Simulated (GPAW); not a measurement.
Runs of GPAW 26.7.0 on ScS. Symmetry: Fm-3m, No. 225, cubic system. Conventional cell: a = 5.166 Å, b = 5.166 Å, c = 5.166 Å, α = 90.00°, β = 90.00°, γ = 90.00°. Sc (site symmetry m-3m) has 6 S at 2.58 Å as nearest neighbours. S (site symmetry m-3m) has 6 Sc at 2.58 Å as nearest neighbours. 

| task | level | potentials or basis | U | k mesh | cutoff (eV) | band path | band points | hybrids on these orbitals | eigensolver | pressure (GPa) | V0 of scaled cells (Å³/atom) | B0 (GPa) |
| --- | --- | --- | --- | --- | --- | --- | --- | --- | --- | --- | --- | --- |
| equation of state | PBE+D4 | GPAW PAW data sets (gpaw-data 1.2.1), pw | - | 7 × 7 × 7 | 600 | - | - | - | - | - | 17.11 | 109 |
| band structure | RPBE | the program's PAW data sets (release 1.2.1) made for this functional, pw | - | 7 × 7 × 7 | 600 | GXWKGLUWLK,UX | 80 | - | - | 5.8 | - | - |
| band structure | LDA+U | the program's PAW data sets (release 1.2.1) made for this functional, pw | Sc d U = 4.5 eV | 7 × 7 × 7 | 600 | GXWKGLUWLK,UX | 60 | - | - | (a) | - | - |
| one-shot levels on a semilocal density | PBE | GPAW PAW data sets (gpaw-data 1.2.1), pw | - | 6 × 6 × 6 | 500 | - | - | ["HSE06", "B3LYP", "PBE0"] | - | 2.8 | - | - |
| equation of state | LDA | the program's PAW data sets (release 1.2.1) made for this functional, pw | - | 7 × 7 × 7 | 600 | - | - | - | - | - | (b) | 119 |
| band structure | LDA | the program's PAW data sets (release 1.2.1) made for this functional, pw | - | 7 × 7 × 7 | 600 | GXWKGLUWLK,UX | 100 | - | - | -4.4 | - | - |
| equation of state | BLYP+D4 | PAW data sets generated in the run's folder for this functional, pw | - | 7 × 7 × 7 | 600 | - | - | - | davidson | - | 17.32 | (c) |
| band structure | SCAN | GPAW PAW data sets (gpaw-data 1.2.1), pw | - | 7 × 7 × 7 | 600 | GXWKGLUWLK,UX | 60 | - | - | 2.7 | - | - |
| band structure | r2SCAN | GPAW PAW data sets (gpaw-data 1.2.1), pw | - | 7 × 7 × 7 | 600 | GXWKGLUWLK,UX | 80 | - | - | 3.0 | - | - |
| equation of state | PBE+D3 | GPAW PAW data sets (gpaw-data 1.2.1), pw | - | 7 × 7 × 7 | 600 | - | - | - | - | - | (d) | 105 |

Alike in all rows: no spin polarisation; cell as given; smearing fermi-dirac 0.05 eV.

Problem. Fill in the values left out.

Solution. (a) 1.4; (b) 16.56; (c) 103; (d) 17.34.

Caveats: the PAW data sets were made with another functional, which shifts forces and pressure a little (some runs); U without spin polarisation on a metal has little footing (some runs); the cutoff is short for stress and forces, so pressures can be off by a GPa or more (some runs); one-shot exact exchange on a metal's smeared states is rough (some runs).

Timing: 10 timed runs behind this (inputs of 2 atoms) needed 27 s to 10 min of wall time each (median 60 s), on one thread of AMD EPYC 7R43 (Zen 3). Among them: LDA+U band structure, 27 s; LDA band structure, 38 s; LDA equation of state, 53 s; PBE+D4 equation of state, 61 s; BLYP+D4 equation of state, 74 s; r2SCAN band structure, 1.8 min. The times give a sense of scale, and aren't a controlled comparison. The hosts were shared with other jobs.
